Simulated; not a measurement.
# GaNi: equation of state

An exercise on one series of results from a longer session: the logs are not shown, and one member is left open.

Computed with an electronic-structure code (DFT PBE, scalar-relativistic, unless a step's input says otherwise).

**The structure to begin with**

The structure is cubic, space group Pm-3m (No. 221). The conventional cell has a = 2.886 Å, b = 2.886 Å, c = 2.886 Å, α = 90.00°, β = 90.00°, γ = 90.00°. Ga (site symmetry m-3m) has 8 Ni at 2.50 Å as nearest neighbours. Ni (site symmetry m-3m) has 8 Ga at 2.50 Å as nearest neighbours.

As a file:

```
Ga Ni
1.0
     2.88600    0.00000    0.00000
     0.00000    2.88600    0.00000
     0.00000    0.00000    2.88600
Ga Ni
1 1
Direct
  0.00000 0.00000 0.00000
  0.50000 0.50000 0.50000
```

The geometry is a database entry used as it stands. It may stem from high pressure or temperature, or be incomplete, so it serves as a test cell.

Atoms are numbered in the order of the input: Ga1, Ni2.

Set-up of the first run:

The input, input.yaml:

```yaml
crystal:
  lattice:
    - [2.8275866772, 0.0, 0.0]
    - [0.0, 2.8275866772, 0.0]
    - [0.0, 0.0, 2.8275866772]
  atoms:
    - { symbol: Ga, position: [0.0, 0.0, 0.0] }
    - { symbol: Ni, position: [0.5, 0.5, 0.5], spin: 1.5 }
magnetization:
  spin_polarized: true
kpoints:
  mp_grid: { grid: [14, 14, 14] }
scf:
  occupations: { method: fermi_dirac, width: 0.08 }
hamiltonian:
  xc: pbe
  pseudopotentials: { kind: all_electron, lapw: { basis_error: 0.00025 } }
output:
  forces: true
  stress: true
  eigenvalues: true
```

Launch:

```console
$ dft run input.yaml --threads 1 --pin off --max-ram 3072MiB --backend cpu --events-out ev --progress --plain --runs-dir out
```

Among the steps run: Volume × 0.9405, LAPW; Volume × 0.9405, PAW; Volume × 0.9405, crystal datasets; Volume × 0.98, LAPW; Volume × 0.98, PAW; Volume × 1.02, LAPW; Volume × 1.02, PAW; Volume × 1.06, LAPW; Volume × 1.06, PAW; Volume × 1.06, crystal datasets.

One of the session's tables, all rows but one given; the rest of the session is left out.

It belongs to the step «The equation of state». 

| method | volume (Å³/atom) | pressure (GPa) |
| --- | --- | --- |
| LAPW | 11.304 | 18.29 |
| LAPW | 11.778 | 9.40 |
| LAPW | 12.019 | 5.60 |
| LAPW | 12.259 | 2.21 |
| LAPW | 12.740 | -3.51 |
| PAW | 11.304 | 18.22 |
| PAW | 11.778 | 9.34 |
| PAW | 12.019 | 5.55 |
| PAW | 12.259 | 2.16 |
| PAW | 12.740 | ? |
| crystal datasets | 11.304 | 18.30 |
| crystal datasets | 12.019 | 5.60 |
| crystal datasets | 12.740 | -3.50 |

Q: Estimate the row for PAW, 12.740 from the others.

**Answer.** pressure (GPa): -3.54. In the column «pressure (GPa)» it is the lowest.

To keep in mind: Warnings in the runs' records: seeded moment not kept, crystal datasets made.

Run times: 13 timed runs behind this (inputs of 2 atoms) took 6.9 to 59 s of wall time each (median 38 s), on one thread (processor not recorded). The program was a development build.
